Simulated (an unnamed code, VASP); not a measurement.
Given: the input of a run of VASP 6.6.1 on HfO2.

INCAR

```
PREC = Accurate
ENCUT = 520
EDIFF = 1E-6
ISMEAR = 0
SIGMA = 0.012
LREAL = F
LASPH = T
NELM = 60
ALGO = Normal
ISIF = 2
LWAVE = F
LCHARG = F
GGA = PE
NBANDS = 56
```

Contents of KPOINTS:

```
Automatic mesh
0
Gamma
  5 6 5
```

POSCAR

```
HfO2
1.0
    5.2194633600      0.0000000000      0.0000000000
    0.0000000000      5.0047636900      0.0000000000
    0.0000000000      0.0000000000      5.0326850500
Hf O
4 8
Direct
    0.9669940000      0.7325208200      0.7414403500
    0.5330060000      0.7325208200      0.2414403500
    0.4669940000      0.2674791800      0.7414403500
    0.0330060000      0.2674791800      0.2414403500
    0.6321274500      0.9286454000      0.8792672600
    0.8678725500      0.9286454000      0.3792672600
    0.2339485200      0.5398830500      0.4922923900
    0.2660514800      0.5398830500      0.9922923900
    0.7660514800      0.4601169500      0.9922923900
    0.7339485200      0.4601169500      0.4922923900
    0.1321274500      0.0713546000      0.8792672600
    0.3678725500      0.0713546000      0.3792672600
```

Potentials or basis: VASP PAW PBE potentials, release 64 (Hf_pv, O).

Command:

```sh
$ cat potpaw_PBE.64/Hf_pv/POTCAR potpaw_PBE.64/O/POTCAR > POTCAR
$ mpirun -np 1 vasp_std > vasp.out
```

Question: Set up the same calculation for the unnamed code. Potentials there: unnamed-code PAW.

Answer: As run (the cutoff follows the program's own potentials):

Contents of input.yaml:

```yaml
crystal:
  lattice:
    - [5.21946336, 0.0, 0.0]
    - [0.0, 5.00476369, 0.0]
    - [0.0, 0.0, 5.03268505]
  atoms:
    - { symbol: Hf, position: [0.966994, 0.73252082, 0.74144035] }
    - { symbol: Hf, position: [0.533006, 0.73252082, 0.24144035] }
    - { symbol: Hf, position: [0.466994, 0.26747918, 0.74144035] }
    - { symbol: Hf, position: [0.033006, 0.26747918, 0.24144035] }
    - { symbol: O, position: [0.63212745, 0.9286454, 0.87926726] }
    - { symbol: O, position: [0.86787255, 0.9286454, 0.37926726] }
    - { symbol: O, position: [0.23394852, 0.53988305, 0.49229239] }
    - { symbol: O, position: [0.26605148, 0.53988305, 0.99229239] }
    - { symbol: O, position: [0.76605148, 0.46011695, 0.99229239] }
    - { symbol: O, position: [0.73394852, 0.46011695, 0.49229239] }
    - { symbol: O, position: [0.13212745, 0.0713546, 0.87926726] }
    - { symbol: O, position: [0.36787255, 0.0713546, 0.37926726] }
hamiltonian:
  xc: pbe
  pseudopotentials: { kind: paw }
kpoints:
  mp_grid: { grid: [5, 6, 5] }
scf:
  occupations: { method: gaussian, width: 0.012 }
output:
  forces: true
  stress: true
  eigenvalues: true
```

Potentials or basis: unnamed-code PAW.

The run is started by

```bash
$ dft run input.yaml --threads 4 --pin off --max-ram 11264MiB --backend cpu --events-out ev --progress --plain --runs-dir out
```

Both were run:

|  | VASP | unnamed code | unnamed code less VASP |
| --- | --- | --- | --- |
| gap on the k mesh at the Fermi level (eV) | 4.44 | 4.48 | +0.045 |
| least direct gap on the mesh (eV) | 4.64 | 4.68 | +0.037 |
| pressure (GPa) | 6.3 | 9.8 | +3.41 |
| largest component of the traceless stress (GPa) | 0.18 | 0.25 | +0.070 |
| rms of the force components (eV/Å) | 0.031 | 0.055 | +0.0243 |

Atom by atom the forces differ by 0.029 eV/Å (rms over components). The two sets of potentials don't hold the same shells in valence.

Caveats: spin-orbit coupling is left out, which moves the levels of the heavy elements; an odd mesh through Γ misses points on the zone boundary, where band edges often lie (VASP); odd divisions of the mesh miss points on the zone boundary, where band edges often lie, so the gap on the mesh can be too wide (unnamed code); the pressure holds a Pulay correction of +0.8 GPa for the finite cutoff (unnamed code). As with any semilocal functional, this PBE gap is likely too small.

How long it took:

|  | VASP | unnamed code |
| --- | --- | --- |
| wall time | not given | 18 s |
| run on | 1 core | 4 threads |
| processor | Intel Xeon Platinum 8488C (Sapphire Rapids) | Intel Xeon at 2.5 GHz (Skylake/Cascade Lake) |
| launch command | `mpirun -np 1 vasp_std > vasp.out` | `dft run input.yaml --threads 4 --pin off --max-ram 11264MiB --backend cpu --events-out ev --progress --plain --runs-dir out` |

Each run was timed once on a host shared with other jobs, which can slow it. A time includes anything else that the run computed. The unnamed code was a development build. These times show the scale of the cost.
